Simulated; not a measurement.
Crystal: HgI2.

```xyz
6
Lattice="2.3668 -3.7041 0.0000 2.3668 3.7041 0.0000 0.0000 0.0000 13.9430" Properties=species:S:1:pos:R:3 pbc="T T T"
Hg    2.3668    1.1750    7.0259
Hg    2.3668   -1.1750    0.0544
I     2.3668   -0.6897    5.1742
I     2.3668    0.6897   12.1457
I     2.3668    3.0418    8.8789
I     2.3668   -3.0418    1.9074
```

Base run:

- Program: an electronic-structure code
- Functional: PBE0
- Potentials or basis: built-in PAW
- Cutoff: 420 eV
- Density cutoff: 1680 eV
- k mesh: 4 × 4 × 2
- Occupations: fixed
- Spin: no spin polarisation

Its results: band gap on the k mesh 3.67 eV, indirect (least direct gap 3.92 eV); largest force 0.043 eV/Å.

Q: The run is repeated on the same cell with these changes: functional from PBE0 to HSE06; level from pbe0 to hse06. What comes out?

A: Band gap on the k mesh 2.97 eV, indirect (least direct gap 3.21 eV); largest force 0.048 eV/Å.

Caveats: spin-orbit coupling is left out, which moves the levels of the heavy elements; the PAW data sets come from PBE, with cores solved anew for the run's functional, which leaves a small shift of forces and pressure.

Not every run made on this cell is shown here.

Wall times with 6 atoms in the input: PBE0 band structure, 57 s; HSE06 band structure, 59 s. They ran on one NVIDIA H100 GPU, with 2 threads of AMD EPYC 7R13 (Zen 3). The times give a sense of scale, and aren't a controlled comparison. The hosts were shared, so the times are rough. The program was a development build.
